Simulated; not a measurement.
Crystal: SnS.

```
CELL_PARAMETERS angstrom
0.00000 2.90000 2.90000
2.90000 0.00000 2.90000
2.90000 2.90000 0.00000
ATOMIC_POSITIONS crystal
Sn 0.50000 0.50000 0.50000
S 0.00000 0.00000 0.00000
```

Measurements of this composition are mostly on another form, of space group No. 62.

* Program: an electronic-structure code
* Task: relaxation of cell and atoms
* Functional: revPBE
* Dispersion: D3(BJ)
* Potentials or basis: built-in PAW
* Cutoff: 420 eV (not typed: the program's choice for these potentials)
* k mesh: 8 × 8 × 8
* Occupations: fermi-dirac, width 0.05 eV
* Spin: no spin polarisation

At the start: volume 24.39 Å³/atom.

Q: Where does the relaxation end?

A: It ends after 4 steps and the volume is 23.68 Å³/atom (-2.9 %); space group Fm-3m (No. 225, to 0.05 Å).

The path:
| step | energy change (eV) | largest force (eV/Å) | volume (Å³) |
| --- | --- | --- | --- |
| 1 | 0.0000 | 0.0000 | 48.78 |
| 2 | -0.0062 | 0.0000 | 46.62 |
| 3 | -0.0080 | 0.0000 | 47.35 |
| 4 | -0.0078 | 0.0000 | 47.35 |

Final structure:
```
CELL_PARAMETERS angstrom
0.00000 2.87151 2.87151
2.87151 0.00000 2.87151
2.87151 2.87151 0.00000
ATOMIC_POSITIONS crystal
Sn 0.50000 0.50000 0.50000
S 0.00000 0.00000 0.00000
```

Caveat: the plane-wave basis is chosen anew once the cell has moved, so the energies of steps on either side of that aren't comparable; the PAW data sets come from PBE, with cores solved anew for the run's functional, which leaves a small shift of forces and pressure.

The revPBE+D3(BJ) cell relaxation behind this (2 atoms in its input) took 3.7 s of wall time on 2 threads of Arm Neoverse V1, with a peak memory of 0.32 GiB. The command was `dft run input.yaml --threads 2 --pin off --max-ram 5632MiB --backend cpu --events-out ev --progress --plain --runs-dir out`. The host was shared, so the time is rough. The program was a development build.
